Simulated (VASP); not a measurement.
# Ta2C (P-3m1) in VASP: a series of runs

Runs on Ta2C. Level: LDA. Tasks: equation of state.

Program: VASP 6.6.1. These are calculated values, not measurements. Logs are shortened: lines on timing, memory, paths and dates and some standing lists are left out, and cuts for length are marked.

**1. The crystal as given**

Symmetry: P-3m1, No. 164, trigonal system. The conventional cell has a = 3.082 Å, b = 3.082 Å, c = 4.894 Å, α = 90.00°, β = 90.00°, γ = 120.00°. Around Ta (site symmetry 3m) lie 3 C at 2.17 Å. C (site symmetry -3m) has 6 Ta at 2.17 Å as nearest neighbours.

**2. Equation of state, LDA, 12.88 Å³/atom (a relaxed cell with its volume scaled by 0.96)**

INCAR

```
PREC = Accurate
ENCUT = 520
EDIFF = 1E-7
ISMEAR = -1
SIGMA = 0.05
LREAL = False
LASPH = True
NELM = 60
ALGO = Fast
ISIF = 2
LWAVE = False
LCHARG = False
```

KPOINTS

```
regular mesh
0
Gamma
  8 8 6
```

POSCAR

```
Ta2C                                    
1.0
    3.0398765334     -0.0000000000      0.0000000000
   -1.5199382667      2.6326103023     -0.0000000000
    0.0000000000     -0.0000000000      4.8282698986
  Ta              C             
     2     1
Direct
     0.6666666667000030    0.3333333332999970    0.7464227914549133
     0.3333333332999970    0.6666666667000030    0.2535772085450867
     0.0000000000000000    0.0000000000000000    0.0000000000000000
```

Potentials or basis: VASP PAW LDA potentials, release 64 (Ta_pv, C).

Launch:

```bash
cat potpaw_LDA.64/Ta_pv/POTCAR potpaw_LDA.64/C/POTCAR > POTCAR
mpirun -np 1 vasp_std > vasp.out
```

OUTCAR:

```text
PREC = Accurate
   ENCUT = 520
   EDIFF = 1E-7
   ISMEAR = -1
   LREAL = False
   LASPH = True
   NELM = 60
   ISIF = 2

 ion  position               nearest neighbor table
   1  0.667  0.333  0.746-   3 2.14   3 2.14   3 2.14   2 2.96   2 2.96   2 2.96   2 3.01   2 3.01
                             2 3.01
   2  0.333  0.667  0.254-   3 2.14   3 2.14   3 2.14   1 2.96   1 2.96   1 2.96   1 3.01   1 3.01
                             1 3.01
   3  0.000  0.000  0.000-   1 2.14   2 2.14   1 2.14   2 2.14   1 2.14   2 2.14

  LATTYP: Found a hexagonal cell.
 ALAT       =     3.0398765334
 C/A-ratio  =     1.5883111849

  Lattice vectors:

 A1 = (   3.0398765334,   0.0000000000,   0.0000000000)
 A2 = (  -1.5199382667,   2.6326103023,   0.0000000000)
 A3 = (   0.0000000000,   0.0000000000,   4.8282698986)

Analysis of symmetry for initial positions (statically):
=====================================================================
 Subroutine PRICEL returns:
 Original cell was already a primitive cell.

 Routine SETGRP: Setting up the symmetry group for a
 hexagonal supercell.

 Subroutine GETGRP returns: Found 12 space group operations
 (whereof 12 operations were pure point group operations)
 out of a pool of 24 trial point group operations.

The static configuration has the point symmetry D_3d.

Analysis of symmetry for dynamics (positions and initial velocities):
=====================================================================
 Subroutine PRICEL returns:
 Original cell was already a primitive cell.

 Routine SETGRP: Setting up the symmetry group for a
 hexagonal supercell.

 Subroutine GETGRP returns: Found 12 space group operations
 (whereof 12 operations were pure point group operations)
 out of a pool of 24 trial point group operations.

The dynamic configuration has the point symmetry D_3d.

 Subroutine INISYM returns: Found 12 space group operations
 (whereof 12 operations are pure point group operations),
 and found     1 'primitive' translations

----------------------------------------------------------------------------------------

                                     Primitive cell

  volume of cell :      38.6397

  direct lattice vectors                    reciprocal lattice vectors
     3.039876533  0.000000000  0.000000000     0.328960729  0.189925565  0.000000000
    -1.519938267  2.632610302  0.000000000     0.000000000  0.379851131  0.000000000
     0.000000000  0.000000000  4.828269899     0.000000000  0.000000000  0.207113525

  length of vectors
     3.039876533  3.039876533  4.828269899     0.379851131  0.379851131  0.207113525

  position of ions in fractional coordinates (direct lattice)
     0.666666667  0.333333333  0.746422791
     0.333333333  0.666666667  0.253577209
     0.000000000  0.000000000  0.000000000

  ion indices of the primitive-cell ions
   primitive index   ion index
                 1           1
                 2           2
                 3           3

----------------------------------------------------------------------------------------

 KPOINTS: regular mesh

Automatic generation of k-mesh.
 Grid dimensions read from file:
 generate k-points for:    8    8    6

 Generating k-lattice:

  Cartesian coordinates                     Fractional coordinates (reciprocal lattice)
     0.041120091  0.023740696  0.000000000     0.125000000  0.000000000  0.000000000
     0.000000000  0.047481391  0.000000000     0.000000000  0.125000000  0.000000000
     0.000000000  0.000000000  0.034518921     0.000000000  0.000000000  0.166666667

  Length of vectors
     0.047481391  0.047481391  0.034518921

  Shift w.r.t. Gamma in fractional coordinates (k-lattice)
     0.000000000  0.000000000  0.000000000

 Subroutine IBZKPT returns following result:
 ===========================================

 Found     50 irreducible k-points:

 Following reciprocal coordinates:
            Coordinates               Weight
  0.000000  0.000000  0.000000      1.000000
  0.125000  0.000000  0.000000      6.000000
  0.250000  0.000000  0.000000      6.000000
  0.375000  0.000000  0.000000      6.000000
  0.500000  0.000000  0.000000      3.000000
  0.125000  0.125000  0.000000      6.000000
[... 16 lines left out ...]
 -0.125000  0.500000  0.166667     12.000000
  0.250000  0.250000  0.166667     12.000000
 [... further k-points ...]
   k-points           NKPTS =     50   k-points in BZ     NKDIM =     50   number of bands    NBANDS=     17
   number of dos      NEDOS =    301   number of ions     NIONS =      3
   total plane-waves  NPLWV =  20736
   dimension x,y,z NGX =    24 NGY =   24 NGZ =   36
   dimension x,y,z NGXF=    48 NGYF=   48 NGZF=   72
   ions per type =               2   1
   NGX,Y,Z   is equivalent  to a cutoff of  13.13, 13.13, 12.40 a.u.
   NGXF,Y,Z  is equivalent  to a cutoff of  26.25, 26.25, 24.79 a.u.
 SYSTEM =  unknown system
   PREC   = accura    normal or accurate (medium, high low for compatibility)
   ISTART =      0    job   : 0-new  1-cont  2-samecut
   ICHARG =      2    charge: 1-file 2-atom 10-const
   ISPIN  =      1    spin polarized calculation?
   LNONCOLLINEAR =      F non collinear calculations
   LSORBIT =      F    spin-orbit coupling
   LASPH  =      T    aspherical Exc in radial PAW
   ENCUT  =  520.0 eV  38.22 Ry    6.18 a.u.   5.65  5.65  8.98*2*pi/ulx,y,z
   NELM   =     60;   NELMIN=  2; NELMDL= -5     # of ELM steps
   EDIFF  = 0.1E-06   stopping-criterion for ELM
   LREAL  =      F    real-space projection
   EDIFFG = 0.1E-05   stopping-criterion for IOM
   NSW    =      0    number of steps for IOM
   IBRION =     -1    ionic relax: 0-MD 1-quasi-New 2-CG
   NFREE  =      0    steps in history (QN), initial steepest desc. (CG)
   ISIF   =      2    stress and relaxation
   ISYM   =      2    0-nonsym 1-usesym 2-fastsym
   POTIM  = 0.5000    time-step for ionic-motion
   TEBEG  =    0.0;   TEEND  =   0.0 temperature during run
   PSTRESS=    0.0 pullay stress
   NELECT =      26.0000    total number of electrons
   NUPDOWN=      -1.0000    fix difference up-down
   EMIN   =  10.00;   EMAX   =-10.00  energy-range for DOS
   EFERMI =   0.00;   METHOD = LEGACY
   ISMEAR =    -1;   SIGMA  =   0.05  broadening in eV -4-tet -1-fermi 0-gaus
   EFERMI_NEDOS =   21; number of points for ismear=-14 and -15
   IALGO  =     68    algorithm
   IMIX   =      4    mixing-type and parameters
     AMIX     =   0.40;   BMIX     =  1.00
     AMIX_MAG =   1.60;   BMIX_MAG =  1.00
  volume/ion in A,a.u.               =      12.88        86.92
  Fermi-wavevector in a.u.,A,eV,Ry     =   1.434568  2.710941 28.000606  2.057986
  Thomas-Fermi vector in A             =   2.553963
   LORBIT       =      0    0 simple, 1 ext, 2 COOP (PROOUT), +10 PAW based schemes
   GGA     = CA    functional components
   LHFCALC =     F    Hartree Fock is set to
   AEXX    =    0.0000 exact exchange contribution
   IVDW    =     0    specifies the selected vdW correction
   LEPSILON=     F    determine dielectric tensor
   LRPA    =     F    only Hartree local field effects (RPA)
 non-spin polarized calculation
 RMM-DIIS sequential band-by-band and
  energy-cutoff  :      520.00
  volume of cell :       38.64
 maximum number of plane-waves:      1085
 NGX is ok and might be reduce to    24
   NGX = 11   NGY = 11   NGZ = 17

 number of electron      26.0000001 magnetization

 Free energy of the ion-electron system (eV)
  ---------------------------------------------------
  ext. energy  EPLUGINS =         0.00000000
  ---------------------------------------------------
  free energy    TOTEN  =       -37.61606705 eV

  energy without entropy =      -37.61018263  energy(sigma->0) =      -37.61312484

 E-fermi :   6.9605     XC(G=0): -13.2874

 val. band max:        6.9445434706   @ k =   0.5000   0.0000   0.0000
 cond. band min:       7.0041959870   @ k =   0.0000   0.0000   0.0000
 fundamental gap:      0.0596525164
 Fermi energy:         6.9605252544

 k-point     1 :       0.0000    0.0000    0.0000
  band No.  band energies     occupation
      1     -27.5809      2.00000
      2     -26.6940      2.00000
      3     -26.6940      2.00000
      4     -26.5519      2.00000
      5     -26.5519      2.00000
      6     -26.4550      2.00000
[... 9 lines left out ...]
     16       8.2127      0.00000
     17      10.0422      0.00000

 k-point     2 :       0.1250    0.0000    0.0000
  band No.  band energies     occupation
      1     -27.5278      2.00000
      2     -26.8111      2.00000
      3     -26.7344      2.00000
      4     -26.6656      2.00000
      5     -26.5629      2.00000
      6     -26.4754      2.00000
[... 9 lines left out ...]
     16       8.0277      0.00000
     17      10.1112      0.00000

 k-point     3 :       0.2500    0.0000    0.0000
  band No.  band energies     occupation
      1     -27.3857      2.00000
      2     -27.0889      2.00000
      3     -26.9249      2.00000
      4     -26.8234      2.00000
      5     -26.5971      2.00000
      6     -26.5408      2.00000
[... 9 lines left out ...]
     16       9.3543      0.00000
     17      10.9678      0.00000

 k-point     4 :       0.3750    0.0000    0.0000
  band No.  band energies     occupation
      1     -27.3682      2.00000
      2     -27.2000      2.00000
      3     -27.1624      2.00000
      4     -26.9057      2.00000
      5     -26.6464      2.00000
      6     -26.6364      2.00000
[... 9 lines left out ...]
     16      11.1301      0.00000
     17      11.5366      0.00000
[... 343 lines left out ...]
      1     -27.4439      2.00000
      2     -27.2894      2.00000
      3     -27.0489      2.00000
      4     -26.9350      2.00000
      5     -26.7590      2.00000
      6     -26.6736      2.00000
[... 9 lines left out ...]
     16      10.8075      0.00000
     17      12.1305      0.00000

 k-point    23 :      -0.1250    0.5000    0.1667
  band No.  band energies     occupation
      1     -27.4627      2.00000
      2     -27.2691      2.00000
      3     -27.0442      2.00000
      4     -26.9268      2.00000
      5     -26.7711      2.00000
      6     -26.6757      2.00000
[... 9 lines left out ...]
     16      11.3602      0.00000
     17      12.1095      0.00000

 k-point    24 :       0.2500    0.2500    0.1667
  band No.  band energies     occupation
      1     -27.3411      2.00000
      2     -27.2939      2.00000
      3     -27.0263      2.00000
      4     -26.9817      2.00000
      5     -26.8418      2.00000
      6     -26.6754      2.00000
[... 9 lines left out ...]
     16      10.4989      0.00000
     17      12.0917      0.00000

 [... further k-points ...]

------------------------ aborting loop because EDIFF is reached ----------------------------------------

  FORCE on cell =-STRESS in cart. coord.  units (eV):
  Direction    XX          YY          ZZ          XY          YZ          ZX
  --------------------------------------------------------------------------------------
  -------------------------------------------------------------------------------------
  Total        3.1945841      3.1945841      3.3153026      0.0000000     -0.0000000     -0.0000000
  in kB      132.4618593    132.4618593    137.4673916      0.0000000     -0.0000000     -0.0000000
  external PRESSURE =     134.1303701 kB  Pullay stress =       0.0000000 kB

 VOLUME and BASIS-vectors are now :
 -----------------------------------------------------------------------------
  energy-cutoff  :      520.00
  volume of cell :       38.64
      direct lattice vectors                 reciprocal lattice vectors
     3.039876533  0.000000000  0.000000000     0.328960729  0.189925565  0.000000000
    -1.519938267  2.632610302  0.000000000     0.000000000  0.379851131  0.000000000
     0.000000000  0.000000000  4.828269899     0.000000000  0.000000000  0.207113525

 POSITION                                       TOTAL-FORCE (eV/Angst)
 -----------------------------------------------------------------------------------
      1.51994      0.87754      3.60393         0.000000     -0.000000     -0.408557
     -0.00000      1.75507      1.22434        -0.000000      0.000000      0.408557
      0.00000      0.00000      0.00000         0.000000      0.000000      0.000000
 -----------------------------------------------------------------------------------
    total drift:                                0.000000     -0.000000      0.000000

  FREE ENERGIE OF THE ION-ELECTRON SYSTEM (eV)
  ---------------------------------------------------
  free  energy   TOTEN  =       -37.6160670462 eV

  energy  without entropy=      -37.6101826253  energy(sigma->0) =      -37.61312484
```

It took 31 s on 1 thread of Intel Xeon Platinum 8259CL at 2.50GHz (Skylake/Cascade Lake), shared host; peak memory 0.16 GiB.

Results:

| Property | Result |
| --- | --- |
| Free energy | -37.6161 eV |
| Pressure | 13.4 GPa |
| Largest force | 0.409 eV/Å |
| Band gap on the k mesh | none (metal or under the smearing width) |

**3. Equation of state, LDA, 13.15 Å³/atom (a relaxed cell with its volume scaled by 0.98)**

INCAR is that of step 2.

KPOINTS is that of step 2.

POSCAR

```
Ta2C                                    
1.0
    3.0608418617     -0.0000000000      0.0000000000
   -1.5304209308      2.6507668092     -0.0000000000
    0.0000000000     -0.0000000000      4.8615693639
  Ta              C             
     2     1
Direct
     0.6666666667000030    0.3333333332999970    0.7464227914549133
     0.3333333332999970    0.6666666667000030    0.2535772085450867
     0.0000000000000000    0.0000000000000000    0.0000000000000000
```

Potentials or basis: VASP PAW LDA potentials, release 64 (Ta_pv, C).

Launch:

```bash
cat potpaw_LDA.64/Ta_pv/POTCAR potpaw_LDA.64/C/POTCAR > POTCAR
mpirun -np 1 vasp_std > vasp.out
```

Run time: 29 s. Hardware: 1 thread of Intel Xeon Platinum 8259CL at 2.50GHz (Skylake/Cascade Lake), shared host; peak memory 0.16 GiB.

Results (log left out):

| Quantity | Value |
| --- | --- |
| Free energy | -37.6659 eV |
| Pressure | 6.4 GPa |
| Largest force | 0.195 eV/Å |
| Band gap on the k mesh | none (metal or under the smearing width) |

**4. Equation of state, LDA, 13.42 Å³/atom**

INCAR is that of step 3.

KPOINTS is that of step 3.

POSCAR

```
Ta2C                                    
1.0
    3.0815238530     -0.0000000000      0.0000000000
   -1.5407619265      2.6686779390     -0.0000000000
    0.0000000000     -0.0000000000      4.8944188020
  Ta              C             
     2     1
Direct
     0.6666666667000030    0.3333333332999970    0.7464227914549133
     0.3333333332999970    0.6666666667000030    0.2535772085450867
     0.0000000000000000    0.0000000000000000    0.0000000000000000
```

Launch:

```bash
cat potpaw_LDA.64/Ta_pv/POTCAR potpaw_LDA.64/C/POTCAR > POTCAR
mpirun -np 1 vasp_std > vasp.out
```

Wall time 29 s (1 thread of Intel Xeon Platinum 8259CL at 2.50GHz (Skylake/Cascade Lake), shared host); peak memory 0.16 GiB.

Results (log left out):

```
Free energy            : -37.6822 eV
Pressure               : 0.0 GPa
Band gap on the k mesh : none (metal or under the smearing width)
```

**5. Equation of state, LDA, 13.68 Å³/atom (a relaxed cell with its volume scaled by 1.02)**

INCAR is that of step 4.

KPOINTS is that of step 4.

POSCAR

```
Ta2C                                    
1.0
    3.1019318904     -0.0000000000      0.0000000000
   -1.5509659452      2.6863518179     -0.0000000000
    0.0000000000     -0.0000000000      4.9268331162
  Ta              C             
     2     1
Direct
     0.6666666667000030    0.3333333332999970    0.7464227914549133
     0.3333333332999970    0.6666666667000030    0.2535772085450867
     0.0000000000000000    0.0000000000000000    0.0000000000000000
```

Launch:

```bash
cat potpaw_LDA.64/Ta_pv/POTCAR potpaw_LDA.64/C/POTCAR > POTCAR
mpirun -np 1 vasp_std > vasp.out
```

It took 32 s on 1 thread of Intel Xeon Platinum 8259CL at 2.50GHz (Skylake/Cascade Lake), shared host; peak memory 0.16 GiB.

Results (log left out):

```
Free energy            : -37.6681 eV
Pressure               : -5.7 GPa
Largest force          : 0.178 eV/Å
Band gap on the k mesh : none (metal or under the smearing width)
```

**6. Equation of state, LDA, 13.95 Å³/atom (a relaxed cell with its volume scaled by 1.04)**

INCAR is that of step 5.

KPOINTS is that of step 5.

POSCAR

```
Ta2C                                    
1.0
    3.1220748697     -0.0000000000      0.0000000000
   -1.5610374349      2.7037961497     -0.0000000000
    0.0000000000     -0.0000000000      4.9588264355
  Ta              C             
     2     1
Direct
     0.6666666667000030    0.3333333332999970    0.7464227914549133
     0.3333333332999970    0.6666666667000030    0.2535772085450867
     0.0000000000000000    0.0000000000000000    0.0000000000000000
```

Potentials or basis: VASP PAW LDA potentials, release 64 (Ta_pv, C).

Launch:

```bash
cat potpaw_LDA.64/Ta_pv/POTCAR potpaw_LDA.64/C/POTCAR > POTCAR
mpirun -np 1 vasp_std > vasp.out
```

Wall time 32 s (1 thread of Intel Xeon Platinum 8259CL at 2.50GHz (Skylake/Cascade Lake), shared host); peak memory 0.16 GiB.

Results (log left out):

- Free energy: -37.6266 eV
- Pressure: -10.9 GPa
- Largest force: 0.341 eV/Å
- Band gap on the k mesh: none (metal or under the smearing width)

**7. Equation of state, LDA**

No new run: the results of the series are fitted here.

What came out:

| Quantity | Value |
| --- | --- |
| Equilibrium volume | 13.42 Å³/atom |
| Bulk modulus at fixed shape and positions | 301 GPa |
| Pressure derivative of the bulk modulus | 4.1 (rough: it moves with the points fitted) |

Energy against volume, from the lowest point:
| volume (Å³/atom) | energy (meV/atom) |
| --- | --- |
| 12.880 | 22.05 |
| 13.148 | 5.43 |
| 13.417 | 0.00 |
| 13.685 | 4.70 |
| 13.953 | 18.53 |

Caveat: the cell was scaled at fixed shape and fractional positions, which overstates the stiffness of a crystal with free parameters, most of all of layers and chains. The run has no spin-orbit coupling, so splittings on Ta are missing.

**8. The reference run**

An earlier run on the cell as given: functional PBE; potentials or basis VASP PAW PBE potentials, release 64 (Ta_pv, C); cutoff 520 eV; k mesh 10 × 10 × 6; occupations fermi-dirac, width 0.05 eV; no spin polarisation.

- Pressure: 4.4 GPa
- Largest force: 0.235 eV/Å
- Band gap on the k mesh: none (metal or under the smearing width)
